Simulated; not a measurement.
Pb2Au (Anyuiite):

```
CELL_PARAMETERS angstrom
-3.65500 3.65500 2.82200
3.65500 -3.65500 2.82200
3.65500 3.65500 -2.82200
ATOMIC_POSITIONS crystal
Pb 0.33300 0.16700 0.50000
Pb 0.83300 0.33300 0.16600
Pb 0.66700 0.83300 0.50000
Pb 0.16700 0.66700 0.83400
Au 0.25000 0.25000 0.00000
Au 0.75000 0.75000 0.00000
```

Base run:

- Program: an electronic-structure code
- Functional: r2SCAN
- Potentials or basis: all-electron LAPW, scalar-relativistic
- Cutoff: 242 eV (chosen from the basis error)
- Basis error allowed: 0.002 eV/atom
- k mesh: 6 × 6 × 6
- Occupations: fermi-dirac, width 0.05 eV
- Spin: no spin polarisation

Its results: pressure 3.8 GPa; largest force 0.498 eV/Å.

Task: The run is repeated on the same cell with these changes: functional from r2SCAN to LDA. What comes out?

Result: Pressure -0.9 GPa; largest force 0.396 eV/Å.

Wall-clock times with 6 atoms in the input: LDA band structure, 33 s; r2SCAN band structure, 36 s. They ran on 4 threads of Intel Xeon 6975P-C (Granite Rapids). This isn't a like-for-like benchmark. The hosts were shared, and the program was a development build.
